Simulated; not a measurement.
# WO$_{3}$: how the free axis answers a strain

WO$_{3}$, Pm-3m, a = 3.827 Å. This ideal cubic frame isn't the form found at ambient conditions: the real crystal tilts its octahedra, which makes it much softer and changes the gap. The program: PBE+U, PAW, 420 eV, Γ-centred 8×8×8 mesh on 4 atoms, Gaussian smearing 0.02 eV; U_eff W 6.20 eV; no spin polarisation. Series: biaxial strain in the a-b plane, c and atoms relaxed; x is the strain in per cent. y is the change of c in per cent of 3.827 Å.

| x (%) | y (%) |
| --- | --- |
| -6.0 | ? |
| -4.0 | 0.63 |
| -2.0 | 0.30 |
| 0.0 | 0.00 |
| 2.0 | -0.28 |
| 4.0 | -0.53 |
| 6.0 | -0.76 |

Task: Fit y = c1 x + c2 x² to the other rows, say what c1 measures, and predict the missing y.

Result: Least squares on the rows shown. y = −0.1450 x + 0.003070 x². With no stress along c, c1 = −2C12/C11 = -0.145. At x = -6.0 the fit asked for gives 0.98 %. The run gave 0.98 %, the same to the digits shown.

Spin–orbit coupling is left out, which can shift energies with elements as heavy as these.

Cost: 14 of the runs behind this (inputs of 4 atoms) took 4.6 to 45 s of wall time each (median 10 s), on one thread of Arm Neoverse V1 or Intel Xeon Platinum 8488C (Sapphire Rapids). The hosts were shared, so the times are rough. The program was a development build.
